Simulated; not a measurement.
CaHCl:

```xyz
6
Lattice="3.8510 0.0000 0.0000 0.0000 3.8510 0.0000 0.0000 0.0000 6.8610" Properties=species:S:1:pos:R:3 pbc="T T T"
Ca    1.9255    0.0000    5.8593
Ca    0.0000    1.9255    1.0017
Cl    1.9255    0.0000    2.0926
Cl    0.0000    1.9255    4.7684
H     1.9255    1.9255    0.0000
H     0.0000    0.0000    0.0000
```

Base run:

```yaml
Program: an electronic-structure code
Functional: HSE06
Potentials_or_basis: built-in PAW
Cutoff: "420 eV (not typed: the program's choice for these potentials)"
k_mesh: 6 × 6 × 4
Occupations: fermi-dirac, width 0.05 eV
Spin: no spin polarisation
```

Its results: band gap on the k mesh 5.72 eV, direct; pressure 3.7 GPa; largest force 1.204 eV/Å.

Problem. The run is repeated on the same cell with these changes: functional from HSE06 to PBE0. What comes out?

Solution. Band gap on the k mesh 6.47 eV, direct; pressure 3.7 GPa; largest force 1.209 eV/Å.

Caveats: the PAW data sets come from PBE, with cores solved anew for the run's functional, which leaves a small shift of forces and pressure; forces of over 1 eV/Å show positions far from the minimum, so gaps and moduli don't describe the material at rest; the thresholds are loose for stress.

Wall time of the runs with 6 atoms in the input: HSE06 band structure, 77 s; PBE0 band structure, 2 min. They ran on one NVIDIA H100 GPU, with 2 threads of AMD EPYC 7R13 (Zen 3). The times give a sense of scale, and aren't a controlled comparison. The hosts were shared, and the program was a development build.
